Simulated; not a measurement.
A run that asked for the observables at the nuclei.

```yaml
crystal:
  lattice:
    - [8.6781142152, 0.0, 0.0]
    - [0.0, 14.03918336, 0.0]
    - [-6.7835654324, 0.0, 8.878065912]
  atoms:
    - { symbol: K, position: [0.85229456, 0.31173525, 0.07210646] }
    - { symbol: K, position: [0.14770544, 0.68826475, 0.92789354] }
    - { symbol: K, position: [0.14770544, 0.81173525, 0.42789354] }
    - { symbol: K, position: [0.68140906, 0.89585118, 0.40271733] }
    - { symbol: K, position: [0.63891123, 0.61252581, 0.47402778] }
    - { symbol: K, position: [0.36108877, 0.11252581, 0.02597222] }
    - { symbol: K, position: [0.36108877, 0.38747419, 0.52597222] }
    - { symbol: K, position: [0.63891123, 0.88747419, 0.97402778] }
    - { symbol: K, position: [0.68140906, 0.60414882, 0.90271733] }
    - { symbol: K, position: [0.31859094, 0.10414882, 0.59728267] }
    - { symbol: K, position: [0.31859094, 0.39585118, 0.09728267] }
    - { symbol: K, position: [0.85229456, 0.18826475, 0.57210646] }
    - { symbol: Al, position: [0.05465915, 0.06620037, 0.15900268] }
    - { symbol: Al, position: [0.94534085, 0.56620037, 0.34099732] }
    - { symbol: Al, position: [0.05465915, 0.43379963, 0.65900268] }
    - { symbol: Al, position: [0.94534085, 0.93379963, 0.84099732] }
    - { symbol: Te, position: [0.82327883, 0.39723335, 0.36165664] }
    - { symbol: Te, position: [0.17672117, 0.89723335, 0.13834336] }
    - { symbol: Te, position: [0.17672117, 0.60276665, 0.63834336] }
    - { symbol: Te, position: [0.82327883, 0.10276665, 0.86165664] }
    - { symbol: Te, position: [0.66971071, 0.6929085, 0.19508953] }
    - { symbol: Te, position: [0.33028929, 0.1929085, 0.30491047] }
    - { symbol: Te, position: [0.33028929, 0.3070915, 0.80491047] }
    - { symbol: Te, position: [0.66971071, 0.8070915, 0.69508953] }
    - { symbol: Te, position: [0.14038839, 0.55511708, 0.23543494] }
    - { symbol: Te, position: [0.85961161, 0.05511708, 0.26456506] }
    - { symbol: Te, position: [0.85961161, 0.44488292, 0.76456506] }
    - { symbol: Te, position: [0.14038839, 0.94488292, 0.73543494] }
kpoints:
  mp_grid: { grid: [4, 2, 3] }
scf:
  occupations: { method: fermi_dirac, width: 0.02 }
hamiltonian:
  xc: r2scan
  pseudopotentials: { kind: paw }
output:
  forces: true
  stress: true
  populations: true
  efg:
    quadrupole_moments_barn: { K: 0.0603, Al: 0.1466 }
    contact_densities: true
```

```sh
dft run input.yaml --threads 1 --pin off --max-ram 3072MiB --backend cpu --events-out ev --progress --plain --runs-dir out
```

Q: How does the run end?

A: It stops for lack of memory under the cap. The program says:

```
memory limit exceeded: the `scf loop` phase needs 3.35 GiB against the run's memory maximum of 3.00 GiB; largest carriers: wavefunctions 1.08 GiB, ion tables 0.82 GiB, eigensolver slots 0.34 GiB, unmodelled-tail allowance 0.28 GiB, density mixer 0.20 GiB …
```

Timing: the run behind this (28 atoms in its input) lasted 4.8 s of wall time on one thread of Arm Neoverse V1. The host was shared, so the time is rough. The program was a development build.
